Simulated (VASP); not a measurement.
Here is a VASP 6.6.1 calculation.

File POSCAR:

```
PtRh
1.0
    1.3702606570      0.7911203592      4.4762400203
   -1.3702606570      0.7911203592      4.4762400203
    0.0000000000     -1.5822407183      4.4762400203
Rh Pt
1 1
Direct
    0.5000000000      0.5000000000      0.5000000000
    0.0000000000      0.0000000000      0.0000000000
```

The input INCAR.step1:

```
SYSTEM = PtRh
PREC     = Accurate       ! precision mode
ENCUT    = 520            ! plane-wave cutoff, eV
ISMEAR   = 0              ! smearing method
SIGMA    = 0.1            ! smearing width, eV
LREAL    = .FALSE.        ! projectors in reciprocal space
LASPH    = .TRUE.         ! aspherical terms in the spheres
NELM     = 100            ! most SCF steps
NBANDS   = 20             ! bands
GGA      = PE             ! functional
ALGO     = Normal         ! electronic algorithm
EDIFF    = 1E-4           ! SCF threshold, eV
LWAVE    = .TRUE.         ! write WAVECAR
LCHARG   = .FALSE.        ! write CHGCAR
```

Contents of INCAR.step2:

```
SYSTEM = PtRh
PREC     = Accurate       ! precision mode
ENCUT    = 520            ! plane-wave cutoff, eV
EDIFF    = 1E-7           ! SCF threshold, eV
ISMEAR   = 0              ! smearing method
SIGMA    = 0.1            ! smearing width, eV
LREAL    = .FALSE.        ! projectors in reciprocal space
LASPH    = .TRUE.         ! aspherical terms in the spheres
NELM     = 100            ! most SCF steps
ALGO     = Normal         ! electronic algorithm
ISIF     = 2              ! what is computed and relaxed
LWAVE    = .FALSE.        ! write WAVECAR
LCHARG   = .TRUE.         ! write CHGCAR
METAGGA  = R2SCAN         ! meta-GGA
LMIXTAU  = .TRUE.       
LELF     = .TRUE.         ! ELF
LVHAR    = .TRUE.       
NBANDS   = 20             ! bands
ISTART   = 1
```

KPOINTS

```
regular mesh
0
G
  9 9 9
  0 0 0
```

Potentials or basis: VASP PAW PBE potentials, release 64 (Rh_pv, Pt).

Launch:

```bash
$ cat potpaw_PBE.64/Rh_pv/POTCAR potpaw_PBE.64/Pt/POTCAR > POTCAR
$ cp INCAR.step1 INCAR
$ mpirun -np 1 vasp_std > vasp.out
$ cp INCAR.step2 INCAR
$ mpirun -np 1 vasp_std > vasp.out
```

What does it give for the pressure?

-0.1 GPa.

Estimate the band gap on the k mesh.

none (metal or under the smearing width).

Stress tensor (GPa, compression positive):
```
 0.66  0.00  0.00
 0.00  0.66  0.00
 0.00  0.00 -1.51
```

Caveat: the PAW data sets were made with another functional, which shifts forces and pressure a little. The run has no spin-orbit coupling, so splittings on Pt are missing.

Cost: the r2SCAN single point behind this (2 atoms in its input) took 5 min on one MPI rank of Intel Xeon Platinum 8488C (Sapphire Rapids). The host was shared with other jobs.
